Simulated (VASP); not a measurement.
Here is a VASP 6.6.1 calculation.

File INCAR:

```
PREC = Accurate
ENCUT = 520
EDIFF = 1E-6
ISMEAR = 0
SIGMA = 0.011
LREAL = False
LASPH = True
NELM = 100
ALGO = Normal
ISIF = 2
LWAVE = False
LCHARG = False
GGA = PE
NBANDS = 25
```

The input KPOINTS:

```
Automatic mesh
0
Gamma
  10 10 5
```

File POSCAR:

```
CuO
1.0
    2.3418500000     -1.7113000000      0.0000000000
    2.3418500000      1.7113000000      0.0000000000
   -0.8500274268      0.0000000000      5.0578693947
Cu O
2 2
Direct
    0.5000000000      0.0000000000      0.5000000000
    0.0000000000      0.5000000000      0.0000000000
    0.4184000000      0.5816000000      0.7500000000
    0.5816000000      0.4184000000      0.2500000000
```

Potentials or basis: VASP PAW PBE potentials, release 64 (Cu, O).

The run is started by

```console
$ cat potpaw_PBE.64/Cu/POTCAR potpaw_PBE.64/O/POTCAR > POTCAR
$ mpirun -np 1 vasp_std > vasp.out
```

Problem. Estimate the band gap on the k mesh.

Solution. None (metal or under the smearing width).

Problem. What does it give for the largest force?

Solution. 0.220 eV/Å.

Problem. Predict the pressure.

Solution. 6.4 GPa.

Stress tensor (GPa, compression positive):
```
 6.38  0.00 -1.37
 0.00  7.25  0.00
-1.37  0.00  5.65
```

Caveat: the run has no spin polarisation; semilocal functionals often make such compounds metallic where correlation or magnetic order opens a gap, which also shifts bond lengths. With open d or f shells a metallic result of PBE can be an artefact of self-interaction; +U or a hybrid may open a gap.

Time and hardware: the PBE single point behind this (4 atoms in its input) took 98 s on one MPI rank of Intel Xeon Platinum 8259CL (Skylake/Cascade Lake). The host was shared, so the time is rough.
